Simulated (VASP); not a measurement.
Crystal: TaP.

```
Ta P
1.0
    -1.66250    1.66250    5.70070
     1.66250   -1.66250    5.70070
     1.66250    1.66250   -5.70070
Ta P
2 2
Direct
  0.74958 0.24958 0.50000
  0.99958 0.99958 0.00000
  0.16642 0.66642 0.50000
  0.41642 0.41642 0.00000
```

The cell is a database's computed one.

```yaml
Program: VASP 6.6.1
Task: relaxation of cell and atoms
Functional: AM05
Potentials_or_basis: VASP PAW PBE potentials, release 64 (Ta_pv, P)
Cutoff: 600 eV
k_mesh: 16 × 16 × 16
Occupations: methfessel-paxton, width 0.1 eV
Spin: no spin polarisation
```

At the start: pressure -5.2 GPa; volume 15.76 Å³/atom.

Question: How do energy, volume and symmetry change on relaxing?

Answer: Over 8 steps the energy falls by 6.9 meV/atom and the volume is 15.36 Å³/atom (-2.5 %); space group I4_1md (No. 109, to 0.05 Å).

Step by step:
| step | energy change (eV) | largest force (eV/Å) | pressure (GPa) | volume (Å³) |
| --- | --- | --- | --- | --- |
| 1 | 0.0000 | 0.0144 | -5.25 | 63.02 |
| 2 | 0.0878 | 0.0608 | 12.62 | 58.43 |
| 3 | -0.0261 | 0.0270 | -0.04 | 61.50 |
| 4 | -0.0261 | 0.0273 | 0.03 | 61.47 |
| 5 | -0.0273 | 0.0362 | 0.03 | 61.44 |
| 6 | -0.0273 | 0.0380 | 0.02 | 61.44 |
| 7 | -0.0273 | 0.0381 | 0.02 | 61.44 |
| 8 | -0.0274 | 0.0099 | -0.04 | 61.45 |

Final structure:
```
Ta P
1.0
    -1.65293    1.65293    5.62251
     1.65293   -1.65293    5.62251
     1.65293    1.65293   -5.62251
Ta P
2 2
Cartesian
  0.0000 1.6529 2.8031
  1.6529 1.6529 5.6143
  1.6529 0.0000 1.8749
  0.0000 0.0000 4.6861
```

Caveat: the PAW data sets were made with another functional, which shifts forces and pressure a little.

Run time: the AM05 cell relaxation behind this (4 atoms in its input) took 29 min (wall time) on 2 MPI ranks of Intel Xeon 6975P-C (Granite Rapids). Command: `mpirun -np 2 vasp_std > vasp.out`. The host was shared, so the time is rough.
